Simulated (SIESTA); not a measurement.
Crystal: TiSe2.

```
CELL_PARAMETERS angstrom
3.53600 0.00000 0.00000
-1.76800 3.06227 0.00000
0.00000 0.00000 6.00400
ATOMIC_POSITIONS crystal
Se 0.66667 0.33333 0.74480
Se 0.33333 0.66667 0.25520
Ti 0.00000 0.00000 0.00000
```

Program: SIESTA 5.4.2. Alike in all runs: task single point; level PBE+U; potentials or basis PseudoDojo 0.4 standard (PBE files), DZP (energy shift 0.003 Ry; two zetas on semicore shells); no spin polarisation; cell as given; k mesh 9 × 9 × 5; smearing fermi-dirac 0.05 eV; grid cutoff 800 Ry; energy shift 0.003 Ry.

**Question.** Order these runs on this cell by their band gap on the k mesh, lowest first.
A. U Ti d U = 4 eV
B. U Ti d U = 6 eV
C. U Ti d U = 8 eV

**Answer.** A (metal), B (0.45 eV), C (1.00 eV).

Caveats: the basis of atomic orbitals isn't converged, which shifts pressures, moduli and gaps; an odd mesh through Γ misses points on the zone boundary, where band edges often lie (some runs); U without spin polarisation on a metal has little footing (some runs).

Run times: 3 timed runs behind this (PBE+U single point; inputs of 3 atoms) needed 6.8 to 9.6 min of wall time each, on one thread of Intel Xeon Platinum 8375C (Ice Lake). Launch command of the longest: `siesta < TiSe2.fdf > TiSe2.out 2>&1`. The hosts were shared, so the times are rough.
